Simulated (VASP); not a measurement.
# LaH3O3 (P6_3) in VASP: notebook

One crystal, LaH3O3, is run at these levels: PBE, r2SCAN; tasks: electric field gradients.

Program: VASP 6.6.1. These are calculated values, not measurements. Logs are shortened: lines on timing, memory, paths and dates and some standing lists are left out, and cuts for length are marked.

### Step 1. The crystal as given

Symmetry: P6_3, No. 173, hexagonal system. Conventional cell: a = 6.514 Å, b = 6.514 Å, c = 3.835 Å, α = 90.00°, β = 90.00°, γ = 120.00°. La (site symmetry 3) has 9 O at 2.54 to 2.62 Å and 3 H at 2.84 Å as nearest neighbours. H (site symmetry 1) has 1 O at 0.97 Å as nearest neighbours. O (site symmetry 1) is surrounded by 1 H at 0.97 Å.

The cell is a database's computed one.

### Step 2. Electric field gradients, PBE

File INCAR:

```
SYSTEM = LaH3O3
ALGO = Normal
EDIFF = 1E-8
ENCUT = 520
GGA = PE
ISIF = 2
ISMEAR = -1
LASPH = .True.
LCHARG = .False.
LEFG = .True.
LREAL = .False.
LWAVE = .False.
NBANDS = 45
NELM = 60
PREC = Accurate
SIGMA = 0.02
```

File KPOINTS:

```
k-points
0
Gamma
  4 4 6
  0 0 0
```

File POSCAR:

```
LaH3O3
1.0
    6.5144924707      0.0000000000      0.0000000000
   -3.2572462353      5.6417159724      0.0000000000
    0.0000000000      0.0000000000      3.8345782700
La H O
2 6 6
Direct
    0.3333333333      0.6666666667      0.3166387200
    0.6666666667      0.3333333333      0.8166387200
    0.8678281600      0.7248733100      0.3494781900
    0.8570451500      0.1321718400      0.3494781900
    0.2751266900      0.1429548500      0.3494781900
    0.1321718400      0.2751266900      0.8494781900
    0.1429548500      0.8678281600      0.8494781900
    0.7248733100      0.8570451500      0.8494781900
    0.9194733000      0.6115369900      0.3061727000
    0.6920636900      0.0805267000      0.3061727000
    0.3884630100      0.3079363100      0.3061727000
    0.0805267000      0.3884630100      0.8061727000
    0.3079363100      0.9194733000      0.8061727000
    0.6115369900      0.6920636900      0.8061727000
```

Potentials or basis: VASP PAW PBE potentials, release 64 (La, H, O).

Command:

```
$ cat potpaw_PBE.64/La/POTCAR potpaw_PBE.64/H/POTCAR potpaw_PBE.64/O/POTCAR > POTCAR
$ mpirun -np 1 vasp_std > vasp.out
```

OUTCAR:

```text
SYSTEM = LaH3O3
   EDIFF = 1E-8
   ENCUT = 520
   GGA = PE
   ISIF = 2
   ISMEAR = -1
   LASPH = .True.
   LREAL = .False.
   NELM = 60
   PREC = Accurate

 ion  position               nearest neighbor table
   1  0.333  0.667  0.317-   9 2.54  10 2.54  11 2.54  13 2.56  12 2.56  14 2.56  13 2.62  12 2.62
                            14 2.62
   2  0.667  0.333  0.817-  12 2.54  13 2.54  14 2.54  10 2.56   9 2.56  11 2.56  10 2.62   9 2.62
                            11 2.62
   3  0.868  0.725  0.349-   9 0.97
   4  0.857  0.132  0.349-  10 0.97
   5  0.275  0.143  0.349-  11 0.97
   6  0.132  0.275  0.849-  12 0.97
   7  0.143  0.868  0.849-  13 0.97
   8  0.725  0.857  0.849-  14 0.97
   9  0.919  0.612  0.306-   3 0.97   1 2.54   2 2.56   2 2.62
  10  0.692  0.081  0.306-   4 0.97   1 2.54   2 2.56   2 2.62
  11  0.388  0.308  0.306-   5 0.97   1 2.54   2 2.56   2 2.62
  12  0.081  0.388  0.806-   6 0.97   2 2.54   1 2.56   1 2.62
  13  0.308  0.919  0.806-   7 0.97   2 2.54   1 2.56   1 2.62
  14  0.612  0.692  0.806-   8 0.97   2 2.54   1 2.56   1 2.62

  LATTYP: Found a hexagonal cell.
 ALAT       =     6.5144924707
 C/A-ratio  =     0.5886227188

  Lattice vectors:

 A1 = (   6.5144924707,   0.0000000000,   0.0000000000)
 A2 = (  -3.2572462353,   5.6417159724,   0.0000000000)
 A3 = (   0.0000000000,   0.0000000000,   3.8345782700)

Analysis of symmetry for initial positions (statically):
=====================================================================
 Subroutine PRICEL returns:
 Original cell was already a primitive cell.

 Routine SETGRP: Setting up the symmetry group for a
 hexagonal supercell.

 Subroutine GETGRP returns: Found  6 space group operations
 (whereof  3 operations were pure point group operations)
 out of a pool of 24 trial point group operations.

The static configuration has the point symmetry C_3 .
 The point group associated with its full space group is C_6 .

Analysis of symmetry for dynamics (positions and initial velocities):
=====================================================================
 Subroutine PRICEL returns:
 Original cell was already a primitive cell.

 Routine SETGRP: Setting up the symmetry group for a
 hexagonal supercell.

 Subroutine GETGRP returns: Found  6 space group operations
 (whereof  3 operations were pure point group operations)
 out of a pool of 24 trial point group operations.

The dynamic configuration has the point symmetry C_3 .
 The point group associated with its full space group is C_6 .

 Subroutine INISYM returns: Found  6 space group operations
 (whereof  3 operations are pure point group operations),
 and found     1 'primitive' translations

----------------------------------------------------------------------------------------

                                     Primitive cell

  volume of cell :     140.9319

  direct lattice vectors                    reciprocal lattice vectors
     6.514492471  0.000000000  0.000000000     0.153503900  0.088625518  0.000000000
    -3.257246235  5.641715972  0.000000000     0.000000000  0.177251036  0.000000000
     0.000000000  0.000000000  3.834578270     0.000000000  0.000000000  0.260784871

  length of vectors
     6.514492471  6.514492471  3.834578270     0.177251036  0.177251036  0.260784871

  position of ions in fractional coordinates (direct lattice)
     0.333333333  0.666666667  0.316638720
     0.666666667  0.333333333  0.816638720
     0.867828160  0.724873310  0.349478190
     0.857045150  0.132171840  0.349478190
     0.275126690  0.142954850  0.349478190
     0.132171840  0.275126690  0.849478190
     0.142954850  0.867828160  0.849478190
     0.724873310  0.857045150  0.849478190
     0.919473300  0.611536990  0.306172700
     0.692063690  0.080526700  0.306172700
[... 114 lines left out ...]
   LRPA    =     F    only Hartree local field effects (RPA)
 non-spin polarized calculation
  energy-cutoff  :      520.00
  volume of cell :      140.93
 maximum number of plane-waves:      3812
   NGX = 25   NGY = 25   NGZ = 15

 number of electron      63.9999979 magnetization

 Free energy of the ion-electron system (eV)
  ---------------------------------------------------
  ext. energy  EPLUGINS =         0.00000000
  ---------------------------------------------------
  free energy    TOTEN  =       -87.02015237 eV

  energy without entropy =      -87.02015237  energy(sigma->0) =      -87.02015237

 E-fermi :   3.5642     XC(G=0):  -9.7722

 val. band max:        3.0818114530   @ k =   0.0000   0.0000   0.0000
 cond. band min:       6.9256949995   @ k =   0.0000   0.0000   0.0000
 fundamental gap:      3.8438835465
 Fermi energy:         3.5642225723

 k-point     1 :       0.0000    0.0000    0.0000
  band No.  band energies     occupation
      1     -26.6684      2.00000
      2     -26.5733      2.00000
      3     -14.9899      2.00000
      4     -14.8431      2.00000
      5     -14.8431      2.00000
      6     -14.7893      2.00000
[... 741 lines left out ...]
     43       8.3837      0.00000
     44       8.3858      0.00000
 [bands above 44 left out]

------------------------ aborting loop because EDIFF is reached ----------------------------------------

  FORCE on cell =-STRESS in cart. coord.  units (eV):
  Direction    XX          YY          ZZ          XY          YZ          ZX
  --------------------------------------------------------------------------------------
  -------------------------------------------------------------------------------------
  Total        2.6211310      2.6211310      1.6052466     -0.0000031      0.0000000      0.0000000
  in kB       29.7981910     29.7981910     18.2491624     -0.0000354      0.0000000      0.0000000
  external PRESSURE =      25.9485148 kB  Pullay stress =       0.0000000 kB

 VOLUME and BASIS-vectors are now :
 -----------------------------------------------------------------------------
  energy-cutoff  :      520.00
  volume of cell :      140.93
      direct lattice vectors                 reciprocal lattice vectors
     6.514492471  0.000000000  0.000000000     0.153503900  0.088625518  0.000000000
    -3.257246235  5.641715972  0.000000000     0.000000000  0.177251036  0.000000000
     0.000000000  0.000000000  3.834578270     0.000000000  0.000000000  0.260784871

 POSITION                                       TOTAL-FORCE (eV/Angst)
 -----------------------------------------------------------------------------------
     -0.00000      3.76114      1.21418        -0.000000      0.000000      0.004791
      3.25725      1.88057      3.13147        -0.000000      0.000000      0.004791
      3.29237      4.08953      1.34010        -0.271060      0.240716      0.060840
      5.15270      0.74568      1.34010         0.343996      0.114387      0.060840
      1.32667      0.80651      1.34010        -0.072936     -0.355103      0.060840
     -0.03512      1.55219      3.25739         0.271060     -0.240716      0.060840
     -1.89545      4.89604      3.25739        -0.343996     -0.114387      0.060840
      1.93057      4.83521      3.25739         0.072936      0.355103      0.060840
      3.99798      3.45012      1.17404         0.251983     -0.224376     -0.062437
      4.24615      0.45431      1.17404        -0.320307     -0.106035     -0.062437
      1.52761      1.73729      1.17404         0.068324      0.330412     -0.062437
     -0.74073      2.19160      3.09133        -0.251983      0.224376     -0.062437
     -0.98890      5.18741      3.09133         0.320307      0.106035     -0.062437
      1.72963      3.90443      3.09133        -0.068324     -0.330412     -0.062437
 -----------------------------------------------------------------------------------
    total drift:                                0.000000      0.000000     -0.005433

  FREE ENERGIE OF THE ION-ELECTRON SYSTEM (eV)
  ---------------------------------------------------
  free  energy   TOTEN  =       -87.0201523727 eV

  energy  without entropy=      -87.0201523727  energy(sigma->0) =      -87.02015237

 Electric field gradients (V/A^2)
---------------------------------------------------------------------
 ion       V_xx      V_yy      V_zz      V_xy      V_xz      V_yz
---------------------------------------------------------------------
   1      19.513    19.514   -39.027     0.000     0.000    -0.000
   2      19.513    19.514   -39.027     0.000    -0.000     0.000
   3      12.825     7.914   -20.738   -32.439    -8.062     7.436
   4      37.235   -16.496   -20.739    18.347    10.471     3.264
   5     -18.952    39.690   -20.738    14.093    -2.409   -10.701
   6      12.825     7.914   -20.738   -32.439     8.062    -7.436
   7      37.235   -16.496   -20.739    18.347   -10.471    -3.264
   8     -18.952    39.690   -20.738    14.093     2.409    10.701
   9      30.925    27.870   -58.795   -87.340   -24.145    18.676
  10     104.272   -45.476   -58.796    44.991    28.246    11.572
  11     -47.003   105.799   -58.797    42.347    -4.102   -30.248
  12      30.925    27.870   -58.795   -87.340    24.145   -18.676
  13     104.272   -45.476   -58.796    44.991   -28.246   -11.572
  14     -47.003   105.799   -58.797    42.347     4.102    30.248
---------------------------------------------------------------------

 Electric field gradients after diagonalization (V/A^2)
 (convention: |V_zz| > |V_xx| > |V_yy|)
----------------------------------------------------------------------
 ion       V_xx      V_yy      V_zz     asymmetry (V_yy - V_xx)/ V_zz
----------------------------------------------------------------------
   1      19.514    19.513   -39.027       0.000
   2      19.514    19.513   -39.027       0.000
   3     -22.578   -22.161    44.738       0.009
   4     -22.578   -22.161    44.739       0.009
   5     -22.577   -22.161    44.739       0.009
   6     -22.578   -22.161    44.738       0.009
   7     -22.578   -22.161    44.739       0.009
   8     -22.577   -22.161    44.739       0.009
   9     -65.545   -56.295   121.840       0.076
  10     -65.545   -56.293   121.838       0.076
  11     -65.546   -56.293   121.839       0.076
  12     -65.545   -56.295   121.840       0.076
  13     -65.545   -56.293   121.838       0.076
  14     -65.546   -56.293   121.839       0.076
----------------------------------------------------------------------

           NMR quadrupolar parameters

 Cq : quadrupolar parameter    Cq=e*Q*V_zz/h
 eta: asymmetry parameters     (V_yy - V_xx)/ V_zz
 Q  : nuclear electric quadrupole moment in mb (millibarn)
----------------------------------------------------------------------
 ion       Cq(MHz)       eta       Q (mb)
----------------------------------------------------------------------
   1      -0.094       0.000       1.000
   2      -0.094       0.000       1.000
   3       0.108       0.009       1.000
   4       0.108       0.009       1.000
   5       0.108       0.009       1.000
   6       0.108       0.009       1.000
   7       0.108       0.009       1.000
   8       0.108       0.009       1.000
   9       0.295       0.076       1.000
  10       0.295       0.076       1.000
  11       0.295       0.076       1.000
  12       0.295       0.076       1.000
  13       0.295       0.076       1.000
  14       0.295       0.076       1.000
----------------------------------------------------------------------
```

Wall time 82 s (1 thread of Intel Xeon Platinum 8559C (Emerald Rapids), shared host); peak memory 0.29 GiB.

What came out:

| Quantity | Value |
| --- | --- |
| Free energy | -87.0202 eV |
| Pressure | 2.6 GPa |
| Largest force | 0.368 eV/Å |
| Band gap on the k mesh | 3.84 eV, direct |

Forces in eV/Å, atoms in the order of the input:
```
La   0.000  0.000  0.005
La   0.000  0.000  0.005
H   -0.271  0.241  0.061
H    0.344  0.114  0.061
H   -0.073 -0.355  0.061
H    0.271 -0.241  0.061
H   -0.344 -0.114  0.061
H    0.073  0.355  0.061
O    0.252 -0.224 -0.062
O   -0.320 -0.106 -0.062
O    0.068  0.330 -0.062
O   -0.252  0.224 -0.062
O    0.320  0.106 -0.062
O   -0.068 -0.330 -0.062
```

Stress tensor (GPa, compression positive):
```
2.98 0.00 0.00
0.00 2.98 0.00
0.00 0.00 1.82
```

Electric field gradients, principal values (V/Å²):
| atom | Vxx | Vyy | Vzz |
| --- | --- | --- | --- |
| 1 La | 19.513 | 19.514 | -39.027 |
| 2 La | 19.513 | 19.514 | -39.027 |
| 3 H | -22.161 | -22.578 | 44.738 |
| 4 H | -22.161 | -22.578 | 44.739 |
| 5 H | -22.161 | -22.577 | 44.739 |
| 6 H | -22.161 | -22.578 | 44.738 |
| 7 H | -22.161 | -22.578 | 44.739 |
| 8 H | -22.161 | -22.577 | 44.739 |
| 9 O | -56.295 | -65.545 | 121.840 |
| 10 O | -56.293 | -65.545 | 121.838 |
| 11 O | -56.293 | -65.546 | 121.839 |
| 12 O | -56.295 | -65.545 | 121.840 |
| 13 O | -56.293 | -65.545 | 121.838 |
| 14 O | -56.293 | -65.546 | 121.839 |

Caveat: spin-orbit coupling is left out, which moves the levels of the heavy elements. As with any semilocal functional, this PBE gap is likely too small.

(Continued in part 2 of 2.)
